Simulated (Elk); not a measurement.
## NaCl under changes of volume

One of the cells (21.478 Å³/atom); the others are scaled copies at fixed shape and fractional positions:

```
CELL_PARAMETERS angstrom
3.50219 0.00000 0.00000
0.00000 3.50219 0.00000
0.00000 0.00000 3.50219
ATOMIC_POSITIONS crystal
Cl 0.50000 0.50000 0.50000
Na 0.00000 0.00000 0.00000
```

Measurements of this composition are mostly on another form, of space group No. 225.

```yaml
Program: Elk 11.2.3 (patched build)
Functional: PBEsol
Potentials_or_basis: APW+lo converged
rgkmax: 10
k_mesh: 8 × 8 × 8
Occupations: fermi-dirac, width 0.05 eV
Spin: no spin polarisation
```

```csv
volume (Å³/atom),energy over the lowest point (meV/atom),gap on the mesh (eV)
20.189,0.30,4.04
20.619,0.00,3.97
21.048,1.26,3.90
21.478,?,?
21.907,7.74,3.77
22.337,12.68,3.72
22.766,18.58,3.66
```

Problem. What does the run at 21.478 Å³/atom give?

Solution. Energy over the lowest point 3.88 meV/atom; gap on the mesh 3.84 eV.

Worked out: A Birch-Murnaghan fit of order 3 (a polynomial in V^(-2/3)) to the other rows has its minimum at 20.48 Å³/atom with B0 = V·E''(V) = 29 GPa and B' = 4.7. It gives 3.89 meV/atom at 21.478 Å³/atom, against the run's 3.88. A straight line through the other rows of the gap, of slope -3.16 eV per unit of ln V, gives 3.84 eV, against the run's 3.84.

Energies are extrapolated to zero smearing.

A mesh can miss the band edges.

Cost: 7 timed runs behind this (PBEsol equation of state; inputs of 2 atoms) took 45 to 55 s of wall time each (median 52 s), on 2 threads of Arm Neoverse V1. Launch command: `OMP_NUM_THREADS=2 elk`. The hosts were shared, so the times are rough.
